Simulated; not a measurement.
Epitaxial strain in AgF: moduli and critical thickness

These are results of DFT PBE+D3(BJ), scalar-relativistic, plane waves, PAW, not measurements. Run with 420 eV cutoff, 12×12×8 k-mesh, Gaussian smearing of 0.10 eV, no spin polarisation.

Starting point, cell and atoms relaxed:

```yaml
crystal:
  lattice:
    - [2.47985, 2.47985, 0.00000]
    - [-2.47985, 2.47985, 0.00000]
    - [0.00000, 0.00000, 4.95970]
  atoms:
    - { symbol: Ag, position: [0.00000, 0.00000, 0.00000] }
    - { symbol: Ag, position: [0.50000, 0.50000, 0.50000] }
    - { symbol: F, position: [0.50000, 0.50000, 0.00000] }
    - { symbol: F, position: [0.00000, 0.00000, 0.50000] }
```

The a-b plane is strained alike in both directions, as on a substrate, while c and the atoms relax within the symmetry that the strain leaves. Stress is positive in compression; energies are free energies at the smearing used, per atom. In a metal the modulus and the response of c depend on the k mesh and the smearing, and in simple metals such as Al they can be off by tens of per cent.

| strain (%) | c (Å) | σ in plane (GPa) | ΔE (meV/atom) |
| --- | --- | --- | --- |
| -3.0 | 5.1645 | 2.90 | 6.84 |
| -2.0 | 5.0986 | 1.61 | 2.55 |
| -1.0 | 5.0323 | 0.60 | 0.49 |
| +0.0 | 4.9597 | -0.02 | 0.00 |
| +1.0 | 4.8916 | -0.54 | 0.49 |
| +2.0 | 4.8351 | -1.08 | 2.02 |
| +3.0 | 4.7828 | -1.51 | 4.47 |

Task: Get the biaxial modulus twice, from the stresses and from the energies of the innermost pair.

Result: From stress: M = −Δσ/Δε = (0.60 − (-0.54)) / 0.020 = 57 GPa. Two in-plane directions each store σε/2, so the energy density is Mε²: M = (mean ΔE)/(V ε²) = 0.49 meV / (15.250 Å³ × 0.010²) × 0.16022 GPa Å³/meV = 51 GPa. The gap between them shows the noise of energies of a few meV and terms beyond second order.

Task: How well does Mε², with M from the stresses, predict the outermost points?

Result: 4.9 meV predicted against 6.8 computed at -3.0 %; 4.9 meV predicted against 4.5 computed at +3.0 %. Compression costs more than stretching, the usual sign of bonds that stiffen as they shorten.

Task: How does c respond, and up to what thickness can a film with 1 % or 2 % misfit stay coherent on a thick substrate?

Result: c answers with ε_c = −1.42 ε. In an isotropic solid that ratio is 2ν/(1 − ν), so ν = r/(2 + r) = 0.41. A film of thickness h stores Mε²h per area, 5.7 mJ/m² per nm at 1 %. The Matthews–Blakeslee balance for pure edge misfit dislocations, h = b/(8πf(1 + ν)) × (ln(h/b) + 1), with b taken as the in-plane vector a = 3.51 Å, solved by iteration, gives 3.2 nm at f = 1 % and 1.0 nm at 2 %. This is an isotropic estimate in which the moduli cancel; the real Burgers vector, glide system, anisotropy and slow kinetics can shift it by a factor of a few, mostly upward.

Closed-shell ions balance this formula, so the missing gap can be the error of a semilocal functional.

Wall time of the runs with 4 atoms in the input, where recorded: PBE+D3(BJ) single point, 8.9 s; PBE+D3(BJ) cell relaxation (6 runs), 52 s to 1.8 min each. They ran on one thread (processor not recorded). Each time covers all that its run computed. The program was a development build.
